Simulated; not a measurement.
## MnN: how the free axis answers a strain

MnN, F-43m, a = 4.202 Å. The structure is a Materials Project entry; whether it is the stable form wasn't checked. The program: PBEsol, PAW, 420 eV, Γ-centred 14×14×10 mesh on 4 atoms, Gaussian smearing 0.10 eV; no spin polarisation. Series: uniaxial strain along c, with a, b and atoms relaxed; x is the strain in per cent. The axes a, b, c are those of the computed cell (2.972, 2.972, 4.202 Å), along [1 1 0], [-1 1 0], [0 0 1] of the cell named above. y is the change of a in per cent of 2.972 Å.

```
x (%) y (%)
 -3.0      ?
 -2.0   0.84
 -1.0   0.42
  0.0   0.00
  1.0  -0.43
  2.0  -0.86
  3.0  -1.31
```

Problem. Fit y = c1 x + c2 x² to the other rows, say what c1 measures, and predict the missing y.

Solution. Least squares on the rows shown. y = −0.4258 x − 0.003338 x². So −c1 = 0.426 is Poisson's ratio for this pair of axes. At x = -3.0 the fit asked for gives 1.25 %. The run gave 1.26 %, so the fit is 0.01 % too low, a small miss on the scale of the series.

Wall time of the runs with 4 atoms in the input, where recorded: PBEsol single point, 9.6 s; PBEsol cell relaxation (6 runs), 59 to 98 s each. They ran on one thread (processor not recorded). Each time covers all that its run computed. The program was a development build.
